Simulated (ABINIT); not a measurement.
The system is RbAu.

```
Au Rb
1.0
     4.09800    0.00000    0.00000
     0.00000    4.09800    0.00000
     0.00000    0.00000    4.09800
Au Rb
1 1
Direct
  0.00000 0.00000 0.00000
  0.50000 0.50000 0.50000
```

Base run:

```yaml
Program: ABINIT 10.8.3 (patched build)
Functional: PBEsol
Potentials_or_basis: PseudoDojo NC SR PBEsol v0.4.1 standard
Cutoff: 1034 eV
k_mesh: 7 × 7 × 7
Occupations: fermi-dirac, width 0.05 eV
Spin: no spin polarisation
```

Its results: pressure -0.8 GPa.

The run is repeated on the same cell with these changes: functional from PBEsol to LDA; potentials or basis from PseudoDojo NC SR PBEsol v0.4.1 standard to JTH PAW LDA v2.0; cutoff from 1034 eV to 544 eV; valence electrons from 28 to 20. What comes out?

Pressure -2.2 GPa.

Time and hardware: of two timed runs behind this (inputs of 2 atoms), the shorter took 12 s of wall time and the longer 31 s, on 4 MPI ranks of Intel Xeon 6975P-C (Granite Rapids). The hosts were shared with other jobs.
